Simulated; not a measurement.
**NaSrPO4: 17O NMR of the central transition**

Cell: a computed structure from the Materials Project (it need not be an observed phase), taken as it stands.

Space group Pnma (No. 62); a = 7.1168, b = 5.5083, c = 9.7744 Å.

```
site  Wyckoff  site symmetry       x       y       z
  Na       4c            .m.  0.1746  0.2500  0.4289
  Sr       4c            .m.  0.4909  0.2500  0.6985
   P       4c            .m.  0.2304  0.2500  0.0791
 O13       8d              1  0.3035  0.4816  0.1524
 O21       4c            .m.  0.0116  0.2500  0.0776
 O25       4c            .m.  0.8051  0.2500  0.5717
```

One atom of each set is listed.

Level of theory: DFT, r2SCAN, plane waves and PAW, scalar-relativistic, 500 eV cutoff, Γ-centred 3×4×2 k-points, Fermi–Dirac smearing 0.02 eV.

17O has I = 5/2 and Q = -25.58 mb (Pyykkö 2018); at 18.8 T its Larmor frequency is ν₀ = 108.6 MHz. Only the quadrupole interaction is simulated: positions count from each site's isotropic chemical shift, and J coupling is left out, as are shift anisotropy and dipolar coupling, which fast spinning averages.

(1) Simulate the second-order pattern (fast magic-angle spinning, Gaussian broadening 0.2 kHz) of site O13 (1 P at 1.55 Å; also 2 Sr at 2.54–2.60 Å, 3 Na at 2.64–3.13 Å).

Results:

(1) The calculation gives C_Q = -4.97 MHz and η = 0.08, so ν_Q = 0.746 MHz and the centre of gravity lies at -12.6 ppm (-1.37 kHz).

offset (kHz), height and a bar:
```
   -3.547          1 
   -3.404          4 #
   -3.260          6 ##
   -3.117          7 ##
   -2.974          7 ##
   -2.830          7 ##
   -2.687          8 ##
   -2.543          8 ##
   -2.400         10 ###
   -2.256         32 #########
   -2.113         78 #######################
   -1.969         77 #######################
   -1.826         59 ##################
   -1.682         52 ###############
   -1.539         49 ###############
   -1.395         48 ##############
   -1.252         49 ###############
   -1.108         52 ###############
   -0.965         56 #################
   -0.821         67 ####################
   -0.678         92 ############################
   -0.535        100 ##############################
   -0.391         41 ############
   -0.248          4 #
```

At O13 V_zz points along its bond to P (within 1°).

The largest force is 0.6 eV/Å, so the atoms aren't at the calculated equilibrium and relaxing them would move these values.

The run took 2.1 min of wall time (2.1 min of CPU time) and 1.6 GiB at its peak, on 1 thread of Intel Xeon Platinum 8259CL CPU @ 2.50GHz (Skylake/Cascade Lake) (x86_64; 44 cores open to the job, memory cap 2.5 GiB, no GPU), a shared host with a load of 0.5 a core.
